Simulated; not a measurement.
Debugging a displacement scan with seeded SCF runs of CsCaF3, space group Pm-3m (Python API).

The script, `walk_cscaf3.py`:
```python
# -*- coding: utf-8 -*-
"""A displacement scan in CsCaF3 with warm starts."""

import dft
import numpy as np


def main():
    lattice = dft.Lattice.of(
        (4.52053, 0.0, 0.0),
        (0.0, 4.52053, 0.0),
        (0.0, 0.0, 4.52053),
    )
    sites = [
        ("Cs", (0.0, 0.0, 0.0)),
        ("Ca", (0.5, 0.5, 0.5)),
        ("F", (0.0, 0.5, 0.5)),
        ("F", (0.5, 0.0, 0.5)),
        ("F", (0.5, 0.5, 0.0)),
    ]
    xtal = dft.Crystal(lattice=lattice)
    for symbol, position in sites:
        xtal = xtal.atom(symbol, position)

    start = np.array(xtal.resolved().sites[2].position)
    previous, rows = None, []
    for step in range(4):
        target = start + step * 0.01 * np.eye(3)[1]
        setup = (
            xtal.move(2, to=target)
            .occupations("fixed")
            .basis(37 * dft.Ry)
            .functional("r2scan")
            .pseudopotentials("paw")
            .kpoints(3, 3, 3)
            .forces()
        )
        session = setup.session()
        if previous is not None:
            session.seed_next_step(previous)
        previous = session.plan(retain="density").execute()
        r = previous.report
        shift = float(np.linalg.norm((target - start) @ np.array(r["lattice"]["cell_ang"])))
        rows.append((step, shift, r["lagrangian_ev"], float(np.linalg.norm(r["forces_ev_ang"][2])), r["n_iterations"], r["n_symmetry_ops"]))
    rows = [(row[0], row[1], 1000 * (row[2] - rows[0][2]), *row[3:]) for row in rows]
    print("          step         moved A          dE meV  force on it eV/A      iterations  symmetry operations")
    for row in rows:
        print(f"{str(row[0]):>14s}  {row[1]:14.4f}  {row[2]:14.3f}  {row[3]:16.4f}  {row[4]:14d}  {row[5]:19d}")


if __name__ == "__main__":
    main()
```

```console
$ python walk_cscaf3.py
Traceback (most recent call last):
  File "walk_cscaf3.py", line 52, in <module>
    main()
    ~~~~^^
  File "walk_cscaf3.py", line 31, in main
    .occupations("fixed")
     ^^^^^^^^^^^
AttributeError: 'Crystal' object has no attribute 'occupations'
```

What is wrong, and how is it mended?

The fault: settings are called on the crystal, without .calculation(). The correction:

```diff
--- before
+++ after
@@ -29,3 +29,3 @@
         setup = (
-            xtal.move(2, to=target)
+            xtal.move(2, to=target).calculation()
             .occupations("fixed")
```

The mended script runs so:

```console
$ python walk_cscaf3.py
          step         moved A          dE meV  force on it eV/A      iterations  symmetry operations
             0          0.0000           0.000            0.0000               7                   48
             1          0.0452           1.352            0.0599               6                    4
             2          0.0904           5.433            0.1210               6                    4
             3          0.1356          12.317            0.1841               6                    4
```

Caveats:
- Energy and stress may still move on a finer k-point mesh.
- The structure comes from a database of computed cells and needn't be a stable or known phase.
- The first step keeps the crystal's symmetry; the moved atom lowers it.
- Wall time of the script: 23 s on 1 thread of Arm Neoverse V1, on a shared host, peak memory 0.58 GiB.
